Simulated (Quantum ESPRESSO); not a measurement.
Runs of Quantum ESPRESSO 7.5 on CuO (Tenorite). It takes space group Cc (No. 9, monoclinic). The conventional cell has a = 4.689 Å, b = 3.427 Å, c = 5.132 Å, α = 90.00°, β = 99.65°, γ = 90.00°. Cu (site symmetry 1) has 4 O at 1.91 to 2.02 Å as nearest neighbours. O (site symmetry 1) is surrounded by 4 Cu at 1.91 to 2.02 Å. 

| task | level | potentials or basis | k mesh | form of the LDA correlation | gap on the mesh (eV) | pressure (GPa) | V0 of scaled cells (Å³/atom) | B0 (GPa) | largest force (eV/Å) |
| --- | --- | --- | --- | --- | --- | --- | --- | --- | --- |
| equation of state | PBEsol | GBRV 1.5 PBEsol | 7 × 7 × 4 | - | - | - | 10.07 | 185 | - |
| band structure | LDA | GBRV 1.5 LDA | 10 × 10 × 5 | PZ81 | none | (b) | - | - | 0.79 |
| equation of state | LDA | GBRV 1.5 LDA | 7 × 7 × 4 | PZ81 | - | - | 9.73 | 206 | - |
| equation of state | PBEsol | GBRV 1.5 PBEsol | 10 × 10 × 5 | - | - | - | 10.07 | 185 | - |
| band structure | PBEsol | GBRV 1.5 PBEsol | 10 × 10 × 5 | - | none | -2.2 | - | - | (a) |

Alike in all rows: no spin polarisation; cell as given; cutoff (eV) 762; smearing fermi-dirac 0.05 eV.

**Question.** Fill in the values left out.

**Answer.** (a) 0.76; (b) -8.7.

Caveats: the run has no spin polarisation; the cell was scaled at fixed shape and fractional positions, which overstates the stiffness of a crystal with free parameters, most of all of layers and chains (some runs); semilocal functionals often make such compounds metallic where correlation or magnetic order opens a gap, which also shifts bond lengths (some runs).

A k mesh can miss the band edges.

A gap of «none» marks a metal or a gap under the smearing width.

Not every run made on this cell is shown here.

Wall times with 4 atoms in the input: LDA band structure, 1.9 min on 2 MPI ranks; PBEsol band structure, 2 min on 2 MPI ranks; PBEsol equation of state (2 runs), 8.7 to 9.9 min each on 1 to 2 threads or MPI ranks; LDA equation of state, 12 min on one thread. They ran on various Arm Neoverse and Intel Xeon processors. Launch command of the longest: `OMP_NUM_THREADS=1 pw.x -in pw.in > pw.out`. This isn't a like-for-like benchmark. The hosts were shared with other jobs.
